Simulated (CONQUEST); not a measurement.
Crystal: GaP.

```
Ga P
1.0
     3.85409    0.00000    0.00000
     0.00000    3.85409    0.00000
     0.00000    0.00000    5.45050
Ga P
2 2
Direct
  0.00885 0.00717 0.99145
  0.50885 0.50717 0.49145
  0.00019 0.50025 0.24738
  0.50019 0.00025 0.74738
```

The cell isn't the ideal one: atoms moved at random, drawn with an rms of 0.05 Å.

Base run:

```yaml
Program: CONQUEST 1.3
Functional: PBE
Potentials_or_basis: PseudoDojo NC PBE, DZP, grid cutoff 150 Ha
k_mesh: 7 × 7 × 5
Occupations: fermi-dirac, width 0.05 eV
Spin: no spin polarisation
```

Its results: band gap on the k mesh 1.36 eV; pressure 3.5 GPa; largest force 0.582 eV/Å.

Task: The run is repeated on the same cell with these changes: potentials or basis from PseudoDojo NC PBE, DZP, grid cutoff 150 Ha to PseudoDojo NC PBE, SZ, grid cutoff 120 Ha. What comes out?

Result: Band gap on the k mesh 1.95 eV; pressure 9.1 GPa; largest force 0.753 eV/Å.

Caveats: an odd mesh through Γ misses points on the zone boundary, where band edges often lie; the basis of atomic orbitals isn't converged, which shifts pressures, moduli and gaps; the atomic basis is small (some runs).

Of two timed runs behind this (PBE single point), the shorter needed 24 s of wall time and the longer 72 s, on one thread of Intel Xeon 6975P-C (Granite Rapids) or Intel Xeon Platinum 8259CL (Skylake/Cascade Lake). Launch command: `Conquest`. The hosts were shared with other jobs, which can slow a run.
